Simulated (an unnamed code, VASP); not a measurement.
**Two plane-wave programs on Si7Ge**

```
CELL_PARAMETERS angstrom
5.50071 0.00000 0.00000
0.00000 5.50071 0.00000
0.00000 0.00000 5.50071
ATOMIC_POSITIONS crystal
Si 0.25290 0.25290 0.25290
Si 0.00000 0.50000 0.50000
Si 0.50000 0.50000 0.00000
Si 0.50000 0.00000 0.50000
Si 0.74710 0.25290 0.74710
Si 0.74710 0.74710 0.25290
Si 0.25290 0.74710 0.74710
Ge 0.00000 0.00000 0.00000
```

Alike in both runs: functional PBE; k mesh 8 × 8 × 8; occupations gaussian, width 0.02 eV; no spin polarisation.

The unnamed code relaxed the structure, and its values are those at the end. VASP's run is a single point on that final structure, the one shown.

```csv
,VASP,unnamed code
version,VASP 6.6.1,unnamed code
potentials or method,"VASP PAW PBE potentials, release 64 (Si, Ge_d)","scalar-relativistic, plane waves, PAW"
plane-wave cutoff (eV),520,420
valence electrons in the cell,42,42
```

```csv
,VASP,unnamed code,unnamed code less VASP
gap on the k mesh at the Fermi level (eV),0.42,0.42,-0.002
least direct gap on the mesh (eV),0.42,0.42,-0.002
pressure (GPa),0.0,0.0,+0.05
```

With one functional, cell and mesh, what is left measures potentials, basis and numerics.

A k mesh can miss the band edges. As with any semilocal functional, this PBE gap is likely too small.

Time and hardware:

- unnamed code: 106 s of wall time on 1 thread of an Intel Xeon Platinum 8175M (Skylake/Cascade Lake), started by `dft run input.yaml --threads 1 --pin off --max-ram 2048MiB --backend cpu --events-out ev --progress --plain --runs-dir out`.

Each time is that of a single run on a host shared with other jobs, which can slow it. The unnamed code's time covers its whole relaxation, of 4 steps. The unnamed code was a development build.
